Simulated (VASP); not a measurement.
The system is NaCNO.

```
Na C N O
1.0
     1.83629    1.06018    5.06487
    -1.83629    1.06018    5.06487
     0.00000   -2.12037    5.06487
Na C N O
1 1 1 1
Cartesian
  0.0000 0.0000 7.6769
  0.0000 0.0000 0.0119
  0.0000 0.0000 14.0125
  0.0000 0.0000 1.2425
```

The cell comes from a database or a generator and needn't be the stable form of this composition.

Base run:

```yaml
Program: VASP 6.6.1
Functional: PBE
Potentials_or_basis: VASP PAW PBE potentials, release 64 (Na_pv, C, N, O)
Cutoff: 520 eV
k_mesh: 8 × 8 × 8
Occupations: fermi-dirac, width 0.01 eV
Spin: no spin polarisation
```

Its results: band gap on the k mesh 4.43 eV, indirect (least direct gap 4.60 eV); pressure 0.1 GPa; largest force 0.054 eV/Å.

Problem. The run is repeated on the same cell with these changes: functional from PBE to PBEsol. What comes out?

Solution. Band gap on the k mesh 4.35 eV, indirect (least direct gap 4.51 eV); pressure -1.2 GPa; largest force 0.161 eV/Å.

PBEsol binds more tightly than PBE, so the same cell stands under less pressure.

Caveats: the standard files for N, O and F lose accuracy on very short bonds; the PAW data sets were made with another functional, which shifts forces and pressure a little (some runs).

A k mesh can miss the band edges.

Wall time of the runs with 4 atoms in the input: PBEsol single point, 88 s; PBE single point, 92 s. They ran on one MPI rank of Intel Xeon 6975P-C (Granite Rapids). Launch command: `mpirun -np 1 vasp_std > vasp.out`. This isn't a like-for-like benchmark. The hosts were shared with other jobs, which can slow a run.
